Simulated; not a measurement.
Band structure of LuBi

```yaml
crystal:
  lattice:
    - [0.00000, 3.10197, 3.10197]
    - [3.10197, 0.00000, 3.10197]
    - [3.10197, 3.10197, 0.00000]
  atoms:
    - { symbol: Lu, position: [0.50000, 0.50000, 0.50000] }
    - { symbol: Bi, position: [0.00000, 0.00000, 0.00000] }
```

Atoms are numbered in the order listed.

The cell is the one relaxed in the Materials Project (mp-568059), not relaxed further here; entries there can be hypothetical.

No spin–orbit coupling, which matters for the heavy atoms here.

All numbers below come from DFT, LDA, all-electron LAPW, scalar-relativistic.

Settings: a Γ-centred 9×9×9 k mesh, Fermi–Dirac smearing of 0.05 eV, basis error target 0.5 meV/atom, no spin polarisation.

Points in fractions of the reciprocal vectors of this cell: Γ (0, 0, 0), X (0.5, 0, 0.5), U (0.625, 0.25, 0.625), K (0.375, 0.375, 0.75), L (0.5, 0.5, 0.5), W (0.5, 0.25, 0.75). The path joins them by straight lines in the order Γ–X–U–K–Γ–L–W–X; legs that retrace an earlier one aren't tabulated. Energies are in eV from the Fermi level.

Question: Metal or insulator at this level of theory?

Answer: No gap opens: metallic or semimetallic.

Question: Tabulate bands 33 to 39, counted from the lowest band of the run, along the path.

Answer: 
```
k (1/Å)  point  band 33  band 34  band 35  band 36  band 37  band 38  band 39
   0.00      Γ    -5.73     0.83     0.83     0.83     1.06     1.06     1.06
   0.14           -5.73    -0.40     0.31     0.31     0.95     1.66     1.66
   0.29           -5.73    -1.72    -0.19    -0.19     0.66     1.99     2.04
   0.43           -5.74    -2.71    -0.55    -0.55     0.32     2.14     2.23
   0.58           -5.74    -3.31    -0.79    -0.79     0.00     2.32     2.36
   0.72           -5.74    -3.52    -0.91    -0.91    -0.25     2.09     2.50
   0.87           -5.74    -3.46    -0.97    -0.97    -0.41     1.48     2.63
   1.01      X    -5.74    -3.38    -0.98    -0.98    -0.46     1.19     2.68
   1.06           -5.74    -3.38    -1.15    -1.00    -0.35     1.27     2.71
   1.12           -5.74    -3.36    -1.48    -1.04    -0.17     1.49     2.80
   1.17           -5.74    -3.33    -1.85    -1.11    -0.01     1.80     2.95
   1.22           -5.74    -3.29    -2.23    -1.20     0.15     2.14     3.15
   1.27           -5.73    -3.24    -2.59    -1.30     0.31     2.46     3.18
   1.32           -5.73    -3.18    -2.92    -1.40     0.49     2.73     3.08
   1.37      U    -5.73    -3.23    -3.10    -1.49     0.69     2.91     2.97
   1.46           -5.73    -3.39    -2.99    -1.63     0.91     2.83     2.92
   1.55           -5.73    -3.52    -2.84    -1.88     1.27     2.58     2.87
   1.64           -5.72    -3.58    -2.70    -2.08     1.62     2.30     2.84
   1.73           -5.72    -3.58    -2.70    -2.08     1.62     2.30     2.84
   1.81           -5.73    -3.52    -2.84    -1.88     1.27     2.58     2.87
   1.90           -5.73    -3.39    -2.99    -1.63     0.91     2.83     2.92
   1.99      K    -5.73    -3.23    -3.10    -1.49     0.69     2.91     2.97
   2.14           -5.72    -3.89    -2.80    -1.70     1.41     2.60     3.03
   2.30           -5.73    -4.06    -2.39    -1.75     2.17     2.20     2.89
   2.45           -5.73    -3.72    -1.87    -1.58     1.82     2.39     2.71
   2.60           -5.73    -2.93    -1.25    -1.19     1.50     2.14     2.27
   2.76           -5.73    -1.80    -0.59    -0.55     1.26     1.65     2.03
   2.91           -5.73    -0.43     0.19     0.20     1.11     1.30     1.60
   3.07      Γ    -5.73     0.83     0.83     0.83     1.06     1.06     1.06
   3.19           -5.73    -0.16     0.35     0.35     1.21     1.21     1.22
   3.32           -5.73    -1.35    -0.27    -0.27     1.25     1.38     1.38
   3.44           -5.73    -2.46    -0.83    -0.83     1.31     1.63     1.63
   3.57           -5.73    -3.43    -1.28    -1.28     1.47     1.94     1.94
   3.69           -5.73    -4.21    -1.61    -1.61     1.74     2.28     2.28
   3.82           -5.73    -4.75    -1.81    -1.81     2.13     2.57     2.57
   3.94      L    -5.72    -4.94    -1.88    -1.88     2.51     2.69     2.69
   4.04           -5.72    -4.89    -1.93    -1.87     2.44     2.53     2.70
   4.15           -5.72    -4.73    -2.08    -1.84     2.23     2.37     2.75
   4.25           -5.72    -4.46    -2.27    -1.82     1.96     2.28     2.84
   4.35           -5.72    -4.12    -2.47    -1.88     1.74     2.24     2.92
   4.45           -5.72    -3.70    -2.63    -2.05     1.67     2.23     2.89
   4.56           -5.72    -3.25    -2.74    -2.37     1.81     2.23     2.58
   4.66      W    -5.72    -2.79    -2.78    -2.78     2.06     2.23     2.23
   4.73           -5.73    -2.95    -2.73    -2.58     1.85     2.05     2.57
   4.80           -5.73    -3.08    -2.55    -2.36     1.44     2.02     2.85
   4.88           -5.73    -3.19    -2.27    -2.10     1.01     1.96     3.07
   4.95           -5.73    -3.28    -1.91    -1.81     0.57     1.83     3.23
   5.02           -5.74    -3.34    -1.50    -1.50     0.15     1.61     2.97
   5.09           -5.74    -3.37    -1.18    -1.14    -0.24     1.33     2.74
   5.16      X    -5.74    -3.38    -0.98    -0.98    -0.46     1.19     2.68
```

The run behind this (2 atoms in its input) needed 32 s on one thread of Arm Neoverse V2, with a peak memory of 0.39 GiB. Launch command: `dft run input.yaml --threads 1 --pin off --max-ram 2048MiB --backend cpu --events-out ev --progress --plain --runs-dir out`. The host was shared, so the time is rough. The program was a development build.
